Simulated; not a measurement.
BiPt:

```xyz
4
Lattice="4.3150 0.0000 0.0000 -2.1575 3.7369 0.0000 0.0000 0.0000 5.4900" Properties=species:S:1:pos:R:3 pbc="T T T"
Bi    2.1575    1.2456    4.1175
Bi    0.0000    2.4913    1.3725
Pt    0.0000    0.0000    2.7450
Pt    0.0000    0.0000    0.0000
```

| Quantity | Value |
| --- | --- |
| Program | unnamed code |
| Task | single point |
| Functional | PBEsol |
| Potentials or basis | built-in PAW |
| Cutoff | 420 eV (not typed: the program's choice for these potentials) |
| k mesh | 7 × 7 × 5 |
| Occupations | fermi-dirac, width 0.05 eV |
| Spin | no spin polarisation |

On this cell: pressure 2.6 GPa; largest force under 0.003 eV/Å; band gap on the k mesh none (metal or under the smearing width).

The same run follows on a disturbed copy (atoms moved at random, drawn with an rms of 0.05 Å):

```xyz
4
Lattice="4.3150 0.0000 0.0000 -2.1575 3.7369 0.0000 0.0000 0.0000 5.4900" Properties=species:S:1:pos:R:3 pbc="T T T"
Bi    2.1167    1.2923    4.0864
Bi    0.0160    2.4729    1.4191
Pt   -0.0168    0.0002    2.7715
Pt   -0.0090    0.0162   -0.0601
```

Problem. What does the disturbed cell give?

Solution. The energy (extrapolated to zero smearing) moves by +19.2 meV/atom; pressure 3.2 GPa; largest force 1.044 eV/Å; band gap on the k mesh none (metal or under the smearing width).

Forces on the atoms (eV/Å):
```
Bi   0.236 -0.341  0.325
Bi  -0.217  0.205 -0.434
Pt   0.018  0.096 -0.934
Pt  -0.037  0.040  1.043
```

Stress tensor (GPa, compression positive):
```
 2.43  0.61  0.12
 0.61  3.91 -0.11
 0.12 -0.11  3.20
```

Caveats: spin-orbit coupling is left out, which moves the levels of the heavy elements; the PAW data sets come from PBE, with cores solved anew for the run's functional, which leaves a small shift of forces and pressure.

Run times: of two timed runs behind this (PBEsol single point; inputs of 4 atoms), the shorter needed 1.7 s of wall time and the longer 12 s, on 2 threads of AMD EPYC 7R13 (Zen 3). Launch command: `dft run input.yaml --threads 2 --pin off --max-ram 5632MiB --backend cpu --events-out ev --progress --plain --runs-dir out`. The hosts were shared with other jobs. The program was a development build.
